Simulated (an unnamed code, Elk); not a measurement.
**InSe by two all-electron programs**

```xyz
4
Lattice="2.0000 1.1547 8.3167 -2.0000 1.1547 8.3167 0.0000 -2.3094 8.3167" Properties=species:S:1:pos:R:3 pbc="T T T"
In    0.0000    0.0000    0.0000
In    0.0000    0.0000    2.7994
Se    0.0000    0.0000   15.3567
Se    0.0000    0.0000   20.7085
```

Atom numbers follow the list: In1, In2, Se3, Se4.

The cell is COD entry 1534648, which may be a prediction rather than a measurement; nothing was relaxed.

Spin–orbit coupling is left out, though it moves levels of the heavy atoms by tenths of an eV or more.

Levels of theory: DFT, PBE, all-electron LAPW, scalar-relativistic (unnamed code); DFT, PBE, all-electron APW+lo, Dirac cores, scalar-relativistic bands (Elk 11.2.3 with local patches).

For LAPW: a Γ-centred 7×7×7 k mesh, Fermi–Dirac smearing of 0.01 eV, basis error target 1 meV/atom, no spin polarisation. Elk uses a Γ-centred 7×7×7 k mesh, Fermi–Dirac smearing of 0.0272 eV, R·Kmax = 8 on the mean sphere radius, lmax = 10.

Levels are in eV from the valence-band top of each run, named by the unnamed code's filling and matched by band index.

Task: Give the gap or its absence and band levels at some symmetry points as each program finds them.

Result: Gap: 0.40 eV, direct at T (-0.5, -0.5, -0.5) (so small a gap may close at points that the mesh and path miss).
```tsv
quantity	unnamed code	Elk	difference
band gap (eV)	0.398	0.376	-0.022
third level below zero at L (0.000, 0.000, -0.500)	-2.402	-2.415	-0.013
highest filled level at L (0.000, 0.000, -0.500)	-1.701	-1.703	-0.002
lowest empty level at L (0.000, 0.000, -0.500)	1.135	1.128	-0.007
third empty level at L (0.000, 0.000, -0.500)	3.643	3.635	-0.008
third level below zero at S0 (0.000, 0.340, -0.340)	-2.625	-2.628	-0.003
highest filled level at S0 (0.000, 0.340, -0.340)	-1.759	-1.760	-0.001
lowest empty level at S0 (0.000, 0.340, -0.340)	1.713	1.715	+0.002
third empty level at S0 (0.000, 0.340, -0.340)	3.365	3.364	-0.001
third level below zero at H0 (-0.180, 0.180, -0.500)	-2.582	-2.585	-0.003
highest filled level at H0 (-0.180, 0.180, -0.500)	-1.791	-1.793	-0.002
lowest empty level at H0 (-0.180, 0.180, -0.500)	1.652	1.653	+0.001
third empty level at H0 (-0.180, 0.180, -0.500)	3.323	3.322	-0.001
```

Task: How closely do the listed levels (all under 8 eV) agree, and where least?

Result: On average within 4 meV; the largest difference is 13 meV, for the third level below zero at L (0.000, 0.000, -0.500). Mesh, smearing or basis can differ between the runs, so the differences give a measure of numerical error and don't rank the programs.

Wall time with 4 atoms in the input: unnamed code, 2.8 min on one thread of Arm Neoverse V2. Time covers all that its run computed. The hosts were shared, and the unnamed code was a development build.
